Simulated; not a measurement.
## Cs$_{2}$InAgCl$_{6}$ in the program, relaxation

Launch command:

```bash
dft run input.yaml --threads 2 --pin off --max-ram 3584MiB --backend cpu --events-out ev --progress --plain --runs-dir out
```

input.yaml:

```yaml
crystal:
  lattice:
    - [0.0, 5.230016, 5.230016]
    - [5.230016, 0.0, 5.230016]
    - [5.230016, 5.230016, 0.0]
  atoms:
    - { symbol: Cs, position: [0.25, 0.25, 0.25] }
    - { symbol: Cs, position: [0.75, 0.75, 0.75] }
    - { symbol: In, position: [0.0, 0.0, 0.0] }
    - { symbol: Ag, position: [0.5, 0.5, 0.5] }
    - { symbol: Cl, position: [0.76021, 0.23979, 0.23979] }
    - { symbol: Cl, position: [0.23979, 0.76021, 0.23979] }
    - { symbol: Cl, position: [0.23979, 0.76021, 0.76021] }
    - { symbol: Cl, position: [0.76021, 0.23979, 0.76021] }
    - { symbol: Cl, position: [0.23979, 0.23979, 0.76021] }
    - { symbol: Cl, position: [0.76021, 0.76021, 0.23979] }
  symmetry: { tolerance: 0.0003 }
kpoints:
  mp_grid: { grid: [4, 4, 4], shift: [0, 0, 0] }
magnetization:
  spin_polarized: false
scf:
  occupations: { method: fermi_dirac }
  lower_state_search: "off"
hamiltonian:
  pseudopotentials: { kind: paw }
  xc: pbe
basis:
  ecutwfc: 420
  fft_grid_basis: typed
relax:
  max_steps: 80
output:
  forces: true
  stress: true
  eigenvalues: true
  bader: true
  populations: true
  elf: true
  write_potential: true
  volumetric_format: npy
  dos:
    e_range: [-12, 8]
    de: 0.05
    projected: { site_lists: { Ag: [Ag], Cl: [Cl], Cs: [Cs], In: [In] } }
  write_density: true
checkpoint:
  read: saved_state
```

Origin of the cell: a database entry, scaled a little.

The smearing width isn't typed, so it takes its default of 0.1 eV.

The saved state is a converged single point of the same cell.

Steps:

| step | ΔF (meV/atom) | max force component (eV/Å) | SCF iterations | step was |
| --- | --- | --- | --- | --- |
| 1 | 0.0 | 0.365 | 6 | accepted |
| 2 | -3.4 | 0.111 | 5 | accepted |
| 3 | -3.7 | 0.001 | 4 | accepted |
| 4 | -3.7 | 0.001 | 3 | accepted |

Before:

Space group Fm-3m (No. 225); the run's cell has a = 7.396 Å, b = 7.396 Å, c = 7.396 Å, α = 60.00°, β = 60.00°, γ = 60.00°. Shortest distances: Cl–In 2.51 Å, Ag–Cl 2.72 Å, Cl–Cl 3.55 Å.

The relaxed structure.

Space group Fm-3m (No. 225); the run's cell has a = 7.396 Å, b = 7.396 Å, c = 7.396 Å, α = 60.00°, β = 60.00°, γ = 60.00°. Shortest distances: Cl–In 2.54 Å, Ag–Cl 2.69 Å, Cl–Cl 3.60 Å.

```yaml
crystal:
  lattice:
    - [0.00000, 5.23002, 5.23002]
    - [5.23002, 0.00000, 5.23002]
    - [5.23002, 5.23002, 0.00000]
  atoms:
    - { symbol: Cs, position: [0.25000, 0.25000, 0.25000] }
    - { symbol: Cs, position: [0.75000, 0.75000, 0.75000] }
    - { symbol: In, position: [0.00000, 0.00000, 0.00000] }
    - { symbol: Ag, position: [0.50000, 0.50000, 0.50000] }
    - { symbol: Cl, position: [0.75689, 0.24311, 0.24311] }
    - { symbol: Cl, position: [0.24311, 0.75689, 0.24311] }
    - { symbol: Cl, position: [0.24311, 0.75689, 0.75689] }
    - { symbol: Cl, position: [0.75689, 0.24311, 0.75689] }
    - { symbol: Cl, position: [0.24311, 0.24311, 0.75689] }
    - { symbol: Cl, position: [0.75689, 0.75689, 0.24311] }
```

- Free energy lowered by: 3.7 meV/atom
- Final pressure: 1.68 GPa
- Relaxation steps listed: 4

Caveats: the SCF threshold is looser than advised for a stress; the relaxation held the start's symmetry, so the end may be a saddle point.

It ran for 39 s on 2 threads of Arm Neoverse V2 (shared host), peak memory 0.66 GiB, from a saved density.
